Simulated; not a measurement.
Computed with an electronic-structure code, DFT PBE, scalar-relativistic, plane waves, PAW. All cells share a 420 eV cutoff and Γ-centred k meshes spaced at most about 0.3 Å⁻¹ (about 0.25 or finer for metals, 2π included). No spin polarisation in the final relaxations.

These are static total energies at zero pressure.

Two relaxed structures of InO:

A.

Space group P-6m2 (No. 187). a = 3.308 Å, b = 3.308 Å, c = 3.166 Å, α = 90.00°, β = 90.00°, γ = 120.00°
| atom | site | symmetry | x | y | z |
| --- | --- | --- | --- | --- | --- |
| In | 1f | -6m2 | 0.6667 | 0.3333 | 0.5000 |
| O | 1c | -6m2 | 0.3333 | 0.6667 | 0.0000 |

B.

Space group P-6m2 (No. 187). a = 3.450 Å, b = 3.450 Å, c = 15.867 Å, α = 90.00°, β = 90.00°, γ = 120.00°
```json
{"atom": "In", "site": "2i", "symmetry": "3m.", "x": "0.6667", "y": "0.3333", "z": "0.5900"}
{"atom": "O", "site": "2g", "symmetry": "3m.", "x": "0.0000", "y": "0.0000", "z": "0.6397"}
```

Question: Which would you expect to be lower, and how large is the difference?

Answer: B is lower, by 0.40 eV/atom. A has the tungsten carbide type, space group P-6m2 (No. 187), 15.0 Å³/atom and no gap on its mesh; B has space group P-6m2 (No. 187), 40.9 Å³/atom and a gap of 0.36 eV. Counting O atoms around In (those within 1.25 times the shortest such distance or 1.15 times the sum of covalent radii; the shortest distance is added where it is long for a bond), A has In 6 from 2.5 Å and B has In 3. Origin: A was invented; B is a Materials Project cell, relaxed.

No dispersion correction is applied, so the spacing and binding between layers, chains or molecules are poorly described (P-6m2 at 40.9 Å³/atom), and this can change margins and order among such cells. Kohn–Sham gaps at this level usually fall short of measured ones. In P-6m2 at 15.0 Å³/atom an odd number of electrons in the primitive cell allows no gap without spin; a larger cell or a magnetic state could open one. A magnetic state wasn't ruled out in cells without spin, among them P-6m2 at 15.0 Å³/atom. Cells relaxed within their symmetry can be saddle points.

The lower energy of B, by 0.40 eV/atom, fits the electron count of indium. With oxide as O²⁻, InO leaves one 5s electron per In. In B, the coordinates place the In atoms in pairs across the mirror plane, close enough for an In–In single bond, with O on the outer faces, as in a single layer of the GaSe type. Pairing the electrons fills a bonding orbital and allows a gap. In A, the In atoms are evenly spaced with no such pairs, so the odd electron stays in a partly filled band. B also has fewer but shorter In–O bonds, which probably contribute to its advantage; the total energies don't separate the two effects.

B's large volume is mostly empty space between layers, so the comparison is in effect between a bulk crystal and a nearly isolated sheet. The ordering doesn't show that InO would resist disproportionation into In₂O₃ and indium metal, the familiar outcome for indium–oxygen compositions this poor in oxygen.

Timing: of two of the runs behind this (PBE cell relaxation; inputs of 2 to 4 atoms), the shorter took 68 s of wall time and the longer 1.8 min, on one thread of Arm Neoverse V2. Launch command: `dft run input.yaml --threads 1 --pin off --max-ram 2560MiB --backend cpu --events-out ev --progress --plain --runs-dir out`. The hosts were shared, so the times are rough. The program was a development build.
